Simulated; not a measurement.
# AlNi2: sliding across a plane

Aim: for AlNi2, slide the crystal rigidly across a (0 0 1) plane.

Program: an electronic-structure code. Level of theory: DFT r2SCAN, scalar-relativistic, plane waves, PAW. These are calculated values, not measurements.

2 further runs of the same task are left out: 2 set aside as unsound or not needed. Runs told in other sessions of the task aren't counted.

**1. The starting structure**

It takes space group P-3m1 (No. 164, trigonal). Conventional cell: a = 3.979 Å, b = 3.979 Å, c = 4.909 Å, α = 90.00°, β = 90.00°, γ = 120.00°. Around Al (site symmetry 3m) lie 8 Ni at 2.38 to 2.48 Å. Ni (site symmetry 3m) is surrounded by 5 Al at 2.38 to 2.48 Å and 3 Ni at 2.47 Å. Ni (site symmetry -3m) is surrounded by 8 Ni at 2.45 to 2.47 Å and 6 Al at 2.76 Å. Ni (site symmetry -3m) is surrounded by 8 Ni at 2.45 to 2.77 Å and 6 Al at 2.48 Å.

As a file:

```
Al Ni
1.0
    -1.98933   -3.44563    0.00000
     1.98933   -3.44563    0.00000
     0.00000    0.00000    9.81866
Al Ni
4 8
Direct
  0.66667 0.66667 0.09497
  0.66667 0.66667 0.59497
  0.33333 0.33333 0.40503
  0.33333 0.33333 0.90503
  0.66667 0.66667 0.34267
  0.66667 0.66667 0.84267
  0.33333 0.33333 0.15733
  0.33333 0.33333 0.65733
  0.00000 0.00000 0.25000
  0.00000 0.00000 0.75000
  0.00000 0.00000 0.00000
  0.00000 0.00000 0.50000
```

It goes back to an entry of the Materials Project, which need not be the stable form.

It is built from the cell relaxed beforehand with the same method (11.22 Å³/atom).

**2. Zero of the scan**

The input, input.yaml:

```yaml
crystal:
  lattice:
    - [-1.9893330415, -3.4456259011, 0.0]
    - [1.9893330415, -3.4456259011, 0.0]
    - [0.0, 0.0, 9.8186620913]
  atoms:
    - { symbol: Al, position: [0.6666666667, 0.6666666667, 0.0949670885] }
    - { symbol: Al, position: [0.6666666667, 0.6666666667, 0.5949670885] }
    - { symbol: Al, position: [0.3333333333, 0.3333333333, 0.4050329115] }
    - { symbol: Al, position: [0.3333333333, 0.3333333333, 0.9050329115] }
    - { symbol: Ni, position: [0.6666666667, 0.6666666667, 0.342666043] }
    - { symbol: Ni, position: [0.6666666667, 0.6666666667, 0.842666043] }
    - { symbol: Ni, position: [0.3333333333, 0.3333333333, 0.157333957] }
    - { symbol: Ni, position: [0.3333333333, 0.3333333333, 0.657333957] }
    - { symbol: Ni, position: [1.0, 0.0, 0.25] }
    - { symbol: Ni, position: [1.0, 0.0, 0.75] }
    - { symbol: Ni, position: [1.0, 0.0, 0.0] }
    - { symbol: Ni, position: [1.0, 0.0, 0.5] }
basis:
  ecutwfc: 500
kpoints:
  mp_grid: { grid: [14, 14, 5] }
hamiltonian:
  xc: r2scan
scf:
  occupations: { method: gaussian, width: 0.15 }
output:
  forces: true
  stress: true
  eigenvalues: true
```

The run is started by

```console
> dft run input.yaml --threads 2 --pin off --max-ram 5120MiB --backend cpu --events-out ev --progress --plain --runs-dir out
```

**3. The scan: sliding across a plane**

The cut lies on the cell's a–b face, a (0 0 1) plane of area 13.71 Å², between layers 0.93 Å apart (Ni below, Al above); the cell is 9.8 Å thick. Vector c is tilted by f times 1·a + 0·b (length 3.979 Å) with the atoms' Cartesian places fixed: one unrelaxed fault per cell.

**4. At f = 0.200**

The input, input.yaml:

```yaml
crystal:
  lattice:
    - [-1.9893330415, -3.4456259011, 0.0]
    - [1.9893330415, -3.4456259011, 0.0]
    - [-0.3978666083, -0.6891251802, 9.8186620913]
  atoms:
    - { symbol: Al, position: [0.657173249, 0.6666666667, 0.0474670885] }
    - { symbol: Al, position: [0.557173249, 0.6666666667, 0.5474670885] }
    - { symbol: Al, position: [0.261826751, 0.3333333333, 0.3575329115] }
    - { symbol: Al, position: [0.161826751, 0.3333333333, 0.8575329115] }
    - { symbol: Ni, position: [0.6076334581, 0.6666666667, 0.295166043] }
    - { symbol: Ni, position: [0.5076334581, 0.6666666667, 0.795166043] }
    - { symbol: Ni, position: [0.3113665419, 0.3333333333, 0.109833957] }
    - { symbol: Ni, position: [0.2113665419, 0.3333333333, 0.609833957] }
    - { symbol: Ni, position: [0.9595, 0.0, 0.2025] }
    - { symbol: Ni, position: [0.8595, 0.0, 0.7025] }
    - { symbol: Ni, position: [0.8095, 0.0, 0.9525] }
    - { symbol: Ni, position: [0.9095, 0.0, 0.4525] }
basis:
  ecutwfc: 500
kpoints:
  mp_grid: { grid: [14, 14, 5] }
hamiltonian:
  xc: r2scan
scf:
  occupations: { method: gaussian, width: 0.15 }
output:
  forces: true
  stress: true
  eigenvalues: true
```

**5. Point f = 0.400**

The input, input.yaml:

```yaml
crystal:
  lattice:
    - [-1.9893330415, -3.4456259011, 0.0]
    - [1.9893330415, -3.4456259011, 0.0]
    - [-0.7957332166, -1.3782503604, 9.8186620913]
  atoms:
    - { symbol: Al, position: [0.6476798313, 0.6666666667, 0.0474670885] }
    - { symbol: Al, position: [0.4476798313, 0.6666666667, 0.5474670885] }
    - { symbol: Al, position: [0.1903201687, 0.3333333333, 0.3575329115] }
    - { symbol: Al, position: [-0.0096798313, 0.3333333333, 0.8575329115] }
    - { symbol: Ni, position: [0.5486002495, 0.6666666667, 0.295166043] }
    - { symbol: Ni, position: [0.3486002495, 0.6666666667, 0.795166043] }
    - { symbol: Ni, position: [0.2893997505, 0.3333333333, 0.109833957] }
    - { symbol: Ni, position: [0.0893997505, 0.3333333333, 0.609833957] }
    - { symbol: Ni, position: [0.919, 0.0, 0.2025] }
    - { symbol: Ni, position: [0.719, 0.0, 0.7025] }
    - { symbol: Ni, position: [0.619, 0.0, 0.9525] }
    - { symbol: Ni, position: [0.819, 0.0, 0.4525] }
basis:
  ecutwfc: 500
kpoints:
  mp_grid: { grid: [14, 14, 5] }
hamiltonian:
  xc: r2scan
scf:
  occupations: { method: gaussian, width: 0.15 }
output:
  forces: true
  stress: true
  eigenvalues: true
```

**6. Point f = 0.100**

The input, input.yaml:

```yaml
crystal:
  lattice:
    - [-1.9893330415, -3.4456259011, 0.0]
    - [1.9893330415, -3.4456259011, 0.0]
    - [-0.1989333042, -0.3445625901, 9.8186620913]
  atoms:
    - { symbol: Al, position: [0.6619199578, 0.6666666667, 0.0474670885] }
    - { symbol: Al, position: [0.6119199578, 0.6666666667, 0.5474670885] }
    - { symbol: Al, position: [0.2975800422, 0.3333333333, 0.3575329115] }
    - { symbol: Al, position: [0.2475800422, 0.3333333333, 0.8575329115] }
    - { symbol: Ni, position: [0.6371500624, 0.6666666667, 0.295166043] }
    - { symbol: Ni, position: [0.5871500624, 0.6666666667, 0.795166043] }
    - { symbol: Ni, position: [0.3223499376, 0.3333333333, 0.109833957] }
    - { symbol: Ni, position: [0.2723499376, 0.3333333333, 0.609833957] }
    - { symbol: Ni, position: [0.97975, 0.0, 0.2025] }
    - { symbol: Ni, position: [0.92975, 0.0, 0.7025] }
    - { symbol: Ni, position: [0.90475, 0.0, 0.9525] }
    - { symbol: Ni, position: [0.95475, 0.0, 0.4525] }
basis:
  ecutwfc: 500
kpoints:
  mp_grid: { grid: [14, 14, 5] }
hamiltonian:
  xc: r2scan
scf:
  occupations: { method: gaussian, width: 0.15 }
output:
  forces: true
  stress: true
  eigenvalues: true
```

(Steps that only read results are left out.)

What does the calculation give? Wanted: largest shear traction sampled.

As calculated:

| quantity | value |
| --- | --- |
| highest fault energy sampled | 10626 mJ/m² at f = 0.400 |
| largest shear traction sampled | 104.6 GPa |

In words: Of the points run, the one at f = 0.400 is highest, 10626 mJ/m². The values are for rigid blocks: relaxation normal to the plane would bring them down. Spin polarisation is off in the runs that give these values; a magnetic solution could lie lower. Where forces pass 15 eV/Å atoms stand far too close, the PAW spheres overlap strongly and those numbers are rough.

Timing: 4 of the runs behind this (r2SCAN single point; inputs of 12 atoms) needed 31 s to 5.5 min of wall time each, on 2 threads of AMD EPYC 9R45 (Zen 5). The hosts were shared, so the times are rough. The program was a development build.
